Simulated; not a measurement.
The system is Sr3SnO.

```
Sn Sr O
1.0
     5.12000    0.00000    0.00000
     0.00000    5.12000    0.00000
     0.00000    0.00000    5.12000
Sn Sr O
1 3 1
Direct
  0.00000 0.00000 0.00000
  0.50000 0.50000 0.00000
  0.50000 0.00000 0.50000
  0.00000 0.50000 0.50000
  0.50000 0.50000 0.50000
```

Program: an electronic-structure code. Alike in all runs: potentials or basis built-in PAW; cell as given. Hardware: 2 threads of Intel(R) Xeon(R) Processor @ 2.50GHz (Skylake/Cascade Lake) (shared host).

Task: Order these runs on this cell by their wall time, lowest first.
A. task single point; level LDA; spin off; k mesh 5 × 5 × 5; cutoff (eV) 420; smearing gaussian 0.1 eV
B. task band structure; level PBEsol; spin SOC, no magnetisation; k mesh 4 × 4 × 4; cutoff (eV) 420; smearing fermi-dirac 0.05 eV; points for each segment of the path 14
C. task band structure; level r2SCAN; spin off; k mesh 5 × 5 × 5; cutoff (eV) 500; smearing fermi-dirac 0.05 eV; points for each segment of the path 14

Result: A (3.9 s), C (25 s), B (170 s).

Runs at the PBE level aren't shown here.
